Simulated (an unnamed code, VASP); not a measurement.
## One calculation of Si2Ru, two programs

```xyz
3
Lattice="0.0000 2.8601 2.8601 2.8601 0.0000 2.8601 2.8601 2.8601 0.0000" Properties=species:S:1:pos:R:3 pbc="T T T"
Ru    0.0000    0.0000    0.0000
Si    4.2902    4.2902    4.2902
Si    1.4301    1.4301    1.4301
```

Change from the starting cell: volume scaled by 1.02.

Alike in both runs: task single point; functional PBE; k mesh 8 × 8 × 8; occupations fermi-dirac, width 0.05 eV; no spin polarisation.

|  | VASP | unnamed code |
| --- | --- | --- |
| version | VASP 6.6.1 | unnamed code |
| potentials or method | VASP PAW PBE potentials, release 64 (Ru_pv, Si) | unnamed-code PAW |
| plane-wave cutoff (eV) | 520 | 420 |
| valence electrons in the cell | 22 | 24 |

```csv
,VASP,unnamed code,unnamed code less VASP
gap on the k mesh at the Fermi level (eV),none,none,-
pressure (GPa),-3.6,-3.6,+0.02
```

A gap of «none» marks a metal or a gap that the smearing closes. The two sets of potentials don't hold the same shells in valence.

How long it took:

- unnamed code: 0.53 s of wall time on 2 threads of an Intel Xeon 6975P-C (Granite Rapids), started by `dft run input.yaml --threads 2 --pin off --max-ram 5120MiB --backend cpu --events-out ev --progress --plain --runs-dir out`.

Each run was timed once on a shared host, so it is rough. A run may also have computed things that aren't shown. The unnamed code was a development build.
